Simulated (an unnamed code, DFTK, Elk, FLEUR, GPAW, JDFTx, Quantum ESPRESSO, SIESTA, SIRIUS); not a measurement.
# One calculation of MoS2, 10 ways

```xyz
6
Lattice="3.1845 0.0000 0.0000 -1.5923 2.7579 0.0000 0.0000 0.0000 21.6705" Properties=species:S:1:pos:R:3 pbc="T T T"
Mo    0.0000    1.8386   18.4451
Mo    1.5923    0.9193    3.2254
S     1.5923    0.9193   16.8949
S     0.0000    1.8386    1.6741
S     1.5923    0.9193   19.9965
S     0.0000    1.8386    4.7756
```

Measurements of this composition are mostly on another form, of space group No. 194.

The cell holds a layer with vacuum beside it, so values per volume hang on the cell's height.

Alike in all runs: task single point; functional PBEsol; k mesh 10 × 10 × 2; occupations fermi-dirac, width 0.05 eV; no spin polarisation; no spin-orbit coupling.

```csv
program and potentials,plane-wave cutoff (eV),notes,largest force (eV/Å)
"FLEUR, all-electron, FLAPW",-,-,0.125
"JDFTx, PseudoDojo-SR-PBEsol-0.4.1-standard with smoothed tails",1088,-,0.125
"DFTK, PseudoDojo SR PBEsol 0.4.1 standard (PBEsol)",1088,-,0.125
"SIRIUS, PseudoDojo 0.4.1 PBEsol standard (scalar relativistic)",1102,-,0.125
"SIRIUS, all-electron FP-LAPW, apw+lo standard",-,-,0.134
"Quantum ESPRESSO, GBRV 1.5 PBEsol",612,-,0.150
"GPAW, PAW data sets generated for this functional",600,-,0.134
"Elk, all-electron APW+lo, large basis",-,-,0.123
"SIESTA, files PseudoDojo sr-pbesol-0.4.1-standard, DZP (energy shift 0.003 Ry; two zetas on semicore shells)",-,atomic basis,0.303
"unnamed code, all-electron LAPW, scalar-relativistic",-,-,0.133
```

Force on atom 3 (S), eV/Å:

| program and potentials | x | y | z |
| --- | --- | --- | --- |
| FLEUR, all-electron, FLAPW | 0.000 | 0.000 | 0.125 |
| JDFTx, PseudoDojo-SR-PBEsol-0.4.1-standard with smoothed tails | 0.000 | 0.000 | 0.125 |
| DFTK, PseudoDojo SR PBEsol 0.4.1 standard (PBEsol) | 0.000 | 0.000 | 0.125 |
| SIRIUS, PseudoDojo 0.4.1 PBEsol standard (scalar relativistic) | 0.000 | 0.000 | 0.125 |
| SIRIUS, all-electron FP-LAPW, apw+lo standard | 0.000 | 0.000 | 0.134 |
| Quantum ESPRESSO, GBRV 1.5 PBEsol | 0.000 | 0.000 | 0.150 |
| GPAW, PAW data sets generated for this functional | 0.000 | 0.000 | 0.134 |
| Elk, all-electron APW+lo, large basis | 0.000 | 0.000 | 0.123 |
| SIESTA, files PseudoDojo sr-pbesol-0.4.1-standard, DZP (energy shift 0.003 Ry; two zetas on semicore shells) | 0.000 | 0.000 | -0.257 |
| unnamed code, all-electron LAPW, scalar-relativistic | 0.000 | 0.000 | 0.133 |

Rows in atomic bases carry the error of their basis and grid, which can be large.

The functional is the same throughout but for its coding, so the spread measures potentials, basis and numerics; runs on potential files found faulty are left out.

Time and hardware (inputs of 6 atoms; wall time): PBEsol single point in the unnamed code, 23 s on 4 threads. Time covers all that its run computed. The hosts were shared, and the unnamed code was a development build. The version of Quantum ESPRESSO was 7.5.
